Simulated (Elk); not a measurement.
# As under changes of volume

One of the cells (22.434 Å³/atom); the others are scaled copies at fixed shape and fractional positions:

```
CELL_PARAMETERS angstrom
1.82500 -5.50000 0.00000
1.82500 5.50000 0.00000
0.00000 0.00000 4.47000
ATOMIC_POSITIONS crystal
As 0.39000 0.61000 0.56000
As 0.89000 0.11000 0.94000
As 0.61000 0.39000 0.44000
As 0.11000 0.89000 0.06000
```

This isn't the form of As at room conditions, which is rhombohedral.

```yaml
Program: Elk 11.2.3 (patched build)
Functional: PBEsol
Potentials_or_basis: APW+lo converged
rgkmax: 10
k_mesh: 8 × 8 × 6
Occupations: fermi-dirac, width 0.05 eV
Spin: no spin polarisation
```

```tsv
volume (Å³/atom)	energy over the lowest point (meV/atom)	largest force (eV/Å)
21.088	17.28	0.541
21.536	?	?
21.985	1.29	0.190
22.434	0.00	0.108
22.882	2.61	0.197
23.331	8.74	0.327
23.780	18.05	0.456
```

**Question.** What does the run at 21.536 Å³/atom give?

**Answer.** Energy over the lowest point 6.89 meV/atom; largest force 0.354 eV/Å.

Worked out: A Birch-Murnaghan fit of order 3 (a polynomial in V^(-2/3)) to the other rows has its minimum at 22.35 Å³/atom with B0 = V·E''(V) = 71 GPa and B' = 4.1 at fixed shape and positions, which overstates the stiffness. It gives 6.90 meV/atom at 21.536 Å³/atom, against the run's 6.89.

Energies are extrapolated to zero smearing.

Caveats: forces at this basis size can be off by some per cent; some core charge leaks from the spheres.

Cost: 7 timed runs behind this (PBEsol equation of state; inputs of 4 atoms) took 5.9 to 6.9 min of wall time each (median 6 min), on 8 threads of Arm Neoverse V2. Launch command: `OMP_NUM_THREADS=8 elk`. The hosts were shared, so the times are rough.
